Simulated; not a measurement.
**How the vibrations of AlGa3N4 change with volume**

Level of theory: DFT PBEsol, scalar-relativistic, plane waves, PAW. Settings: 420 eV plane-wave cutoff, Γ-centred 6×6×6 mesh, fixed occupations. No spin polarisation. Phonons by linear response, acoustic sum rule imposed.

Relaxed structure:
```cif
data_structure
_symmetry_space_group_name_H-M 'P-43m'
_symmetry_Int_Tables_number 215
_cell_length_a 4.4676
_cell_length_b 4.4676
_cell_length_c 4.4676
_cell_angle_alpha 90.000
_cell_angle_beta 90.000
_cell_angle_gamma 90.000
_cell_volume 89.17
loop_
_atom_site_label
_atom_site_type_symbol
_atom_site_symmetry_multiplicity
_atom_site_Wyckoff_symbol
_atom_site_fract_x
_atom_site_fract_y
_atom_site_fract_z
_atom_site_occupancy
Al1 Al 1 a 0.00000 0.00000 0.00000 1
Ga1 Ga 3 c 0.50000 0.50000 0.00000 1
N1 N 4 e 0.75503 0.75503 0.24497 1
```

The run warned that the force constants aren't converged on this k mesh, so the frequencies and all that is formed from them are rough.

Cells at 0.98 and 1.02 times the equilibrium volume were relaxed in shape and atoms as far as symmetry leaves them free; γ = −d ln ν / d ln V, modes matched by rank.

Q: Give the optical frequencies at Γ without the LO field (cm⁻¹) at the three volumes and the mode Grüneisen parameters.

A:
```csv
0.98 V,V,1.02 V,γ,degeneracy
189,189,188,0.09,3
233,232,231,0.24,3
417,409,402,0.92,3
575,559,544,1.42,3
613,594,577,1.52,3
672,651,630,1.58,3
689,671,654,1.29,2
709,692,675,1.20,1
```

Q: What pressures hold the two strained cells, and what bulk modulus follows?

A: 4.04 GPa at 0.98 V and -3.64 GPa at 1.02 V, so B = −dP/d ln V ≈ 192 GPa.

Q: How does the gap respond?

A: It is 2.43, 2.29 and 2.16 eV at 0.98, 1 and 1.02 V: dE_g/d ln V = -6.9 eV.

Q: And the dielectric constants (a third of the trace)?

A: ε∞: 5.48, 5.57, 5.66; ε0: 9.6, 9.9, 10.2, in order of rising volume.

Wall-clock times, where recorded: PBEsol relaxation (2 runs, 8 atoms), 5.1 s each; PBEsol cell relaxation (8 atoms), 52 s; PBEsol phonon run (3 runs), 98 s to 5.2 min each. They ran on 2 threads of Intel Xeon 6975P-C (Granite Rapids) or Intel Xeon at 2.5 GHz (Skylake/Cascade Lake). Launch command of the longest: `dft run input.yaml --threads 2 --pin off --max-ram 7168MiB --backend cpu --events-out ev --progress --plain --runs-dir out`. The times give a sense of scale, and aren't a controlled comparison. The hosts were shared, and the program was a development build.
